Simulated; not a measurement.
NiSe (Sederholmite) under changes of volume

One of the cells (15.545 Å³/atom); the others are scaled copies at fixed shape and fractional positions:

```
Se Ni
1.0
     3.66130    0.00000    0.00000
    -1.83065    3.17078    0.00000
     0.00000    0.00000    5.35620
Se Ni
2 2
Direct
  0.66667 0.33333 0.75000
  0.33333 0.66667 0.25000
  0.00000 0.00000 0.50000
  0.00000 0.00000 0.00000
```

| Item | Value |
| --- | --- |
| Program | unnamed code |
| Functional | revPBE |
| Potentials or basis | built-in PAW |
| Cutoff | 420 eV (not typed: the program's choice for these potentials) |
| k mesh | 6 × 6 × 4 |
| Occupations | gaussian, width 0.05 eV |
| Spin | non-collinear spin, program default start, spin-orbit coupling |

```tsv
volume (Å³/atom)	energy over the lowest point (meV/atom)	pressure (GPa)
14.613	37.48	10.5
14.923	?	?
15.234	8.55	4.6
15.545	2.01	2.2
15.856	0.00	0.0
16.167	2.03	-2.0
16.478	7.69	-3.8
```

**Question.** What does the run at 14.923 Å³/atom give?

**Answer.** Energy over the lowest point 20.17 meV/atom; pressure 7.4 GPa.

Worked out: A Birch-Murnaghan fit of order 3 (a polynomial in V^(-2/3)) to the other rows has its minimum at 15.85 Å³/atom with B0 = V·E''(V) = 106 GPa and B' = 4.8 at fixed shape and positions, which overstates the stiffness. It gives 20.19 meV/atom at 14.923 Å³/atom, against the run's 20.17, and -dE/dV = 7.4 GPa, against 7.4.

Energies are extrapolated to zero smearing.

Caveats: the PAW data sets come from PBE, with cores solved anew for the run's functional, which leaves a small shift of forces and pressure.

Timing: 7 timed runs behind this (revPBE single point with spin-orbit coupling; inputs of 4 atoms) took 13 to 20 s of wall time each (median 14 s), on 2 threads of Arm Neoverse V1. Launch command: `dft run input.yaml --threads 2 --pin off --max-ram 5632MiB --backend cpu --events-out ev --progress --plain --runs-dir out`. The hosts were shared with other jobs. The program was a development build.
